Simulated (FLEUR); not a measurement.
**TiSe: equation of state with LDA**

The system is TiSe.

```
Se Ti
1.0
     3.55900    0.00000    0.00000
    -1.77950    3.08218    0.00000
     0.00000    0.00000    6.22000
Se Ti
2 2
Direct
  0.66667 0.33333 0.75000
  0.33333 0.66667 0.25000
  0.00000 0.00000 0.50000
  0.00000 0.00000 0.00000
```

```
Program             : FLEUR MaX-R8.1 (later development tree)
Task                : equation of state
Functional          : LDA
Potentials or basis : all-electron
Basis               : FLAPW
Kmax                : 4.47 1/bohr
k mesh              : 9 × 9 × 5
Occupations         : fermi-dirac, width 0.05 eV
Spin                : no spin polarisation
```

```
Equilibrium volume                        : 16.51 Å³/atom
Bulk modulus at fixed shape and positions : 133 GPa
Pressure derivative of the bulk modulus   : 4.5 (rough: it moves with the points fitted)
```

Energy against volume, from the lowest point:
| volume (Å³/atom) | energy (meV/atom) |
| --- | --- |
| 16.034 | 5.49 |
| 16.375 | 0.00 |
| 17.058 | 6.78 |
| 17.740 | 33.14 |
| 18.081 | 52.39 |

Caveat: the cell was scaled at fixed shape and fractional positions, which overstates the stiffness of a crystal with free parameters, most of all of layers and chains.
